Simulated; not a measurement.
## GaSb: experiment and calculation

**The experiment to reproduce.**

From a printed reference work, monograph, for a bulk crystal of GaSb at 300 K: lattice constant a 6.09612 Å.

From a printed reference work, data compilation, for a bulk crystal of GaSb at 4.2 K: band gap 0.811 eV (direct).

The results are compared with them further down.

All numbers below come from DFT r2SCAN, scalar-relativistic, plane waves, PAW.

Settings: cutoff 500 eV, Γ-centred mesh 10×10×10 on the computed 2-atom cell, Gaussian smearing of 0.02 eV; no spin polarisation.

Relaxed structure, symmetry kept:

Space group F-43m (No. 216). a = 6.132 Å, b = 6.132 Å, c = 6.132 Å, α = 90.00°, β = 90.00°, γ = 90.00°
```csv
atom,site,symmetry,x,y,z
Ga,4a,-43m,0.0000,0.0000,0.0000
Sb,4d,-43m,0.2500,0.2500,0.7500
```

```
Space group                                                                                                                                 : F-43m (No. 216)
Volume per atom                                                                                                                             : 28.83 Å³
Formation energy from the elements' standard states (uncorrected)                                                                           : -0.236 eV/atom
Generalised Kohn–Sham band gap                                                                                                              : 0.41 eV, direct at Γ
Löwdin character of the top 1 eV of the valence band                                                                                        : Sb 5p 69 %, Ga 4p 28 %
Löwdin character of the lowest 1 eV of the conduction band                                                                                  : Sb 5p 30 %, Ga 4s 30 %, Ga 4p 20 %, Sb 5s 15 %, unprojected 6 %
Electron masses at the edge by Cartesian direction of the standard setting (m_e; degenerate bands sorted by energy; no spin-orbit coupling) : x: 0.025; y: 0.025; z: 0.025
Hole masses at the edge by Cartesian direction of the standard setting (m_e; degenerate bands sorted by energy; no spin-orbit coupling)     : x: 0.26, 0.26, 0.025; y: 0.26, 0.26, 0.025; z: 0.26, 0.26, 0.025
Bulk modulus                                                                                                                                : 53 GPa
Its pressure derivative                                                                                                                     : 4.8
Bader charges (e)                                                                                                                           : Ga (1 in the cell) 0.37, Sb (1 in the cell) -0.37
```

Spin-orbit coupling is left out, which matters for the bands of heavy elements.

Against the measured lattice constant a of GaSb, 6.09612 Å (300 K; a printed reference work, monograph), the calculated 6.132 Å is off by +0.6 %. The calculation is for 0 K without zero-point motion. Measured band gap of GaSb: 0.811 eV (direct; 4.2 K; a printed reference work, data compilation). This calculation gives 0.41 eV (-0.40 eV). Kohn–Sham gaps of semilocal functionals fall short of measured ones as a rule; spin-orbit coupling, left out here, would usually lower the calculated gap of a compound with heavy elements.

Run times: 12 of the runs behind this (inputs of 2 to 4 atoms) took 11 to 66 s of wall time each (median 14 s), on one thread of Arm Neoverse V1 (where recorded). Among them: r2SCAN single point (8 runs), 11 to 66 s each; r2SCAN cell relaxation, 60 s. Launch command of the longest: `dft run input.yaml --threads 1 --pin off --max-ram 2560MiB --backend cpu --events-out ev --progress --plain --runs-dir out`. This isn't a like-for-like benchmark. Some hosts were shared with other jobs. The program was a development build.
